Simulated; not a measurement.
**Choice of functional: ZrRu**

```yaml
crystal:
  lattice:
    - [3.25000, 0.00000, 0.00000]
    - [0.00000, 3.25000, 0.00000]
    - [0.00000, 0.00000, 3.25000]
  atoms:
    - { symbol: Zr, position: [0.50000, 0.50000, 0.50000] }
    - { symbol: Ru, position: [0.00000, 0.00000, 0.00000] }
```

Atom numbers follow the list: Zr1, Ru2.

The cell is COD entry 1539013, as deposited and not checked against the literature; nothing was relaxed.

One fixed cell is solved with several functionals by full-potential LAPW, scalar-relativistically. A positive pressure means that the functional wants a larger cell.

The runs use a Γ-centred 13×13×13 k mesh, Fermi–Dirac smearing of 0.08 eV, basis error target 0.25 meV/atom, no spin polarisation.

```
setting  P (GPa)  lowest level at Γ above −25 eV, from the valence-band top or, without a gap, the Fermi level (eV)
    PBE     3.53                                                                                              -6.75
    LDA    -7.39                                                                                              -6.77
 PBEsol    -3.16                                                                                              -6.78
 r²SCAN     1.68                                                                                              -7.17
```

Run times: 4 timed runs behind this (inputs of 2 atoms) took 42 to 51 s of wall time each, on one thread of Arm Neoverse V1 or Intel Xeon Platinum 8488C (Sapphire Rapids). Launch command: `dft run input.yaml --threads 1 --pin off --max-ram 2048MiB --backend cpu --events-out ev --progress --plain --runs-dir out`. The hosts were shared, and the program was a development build.
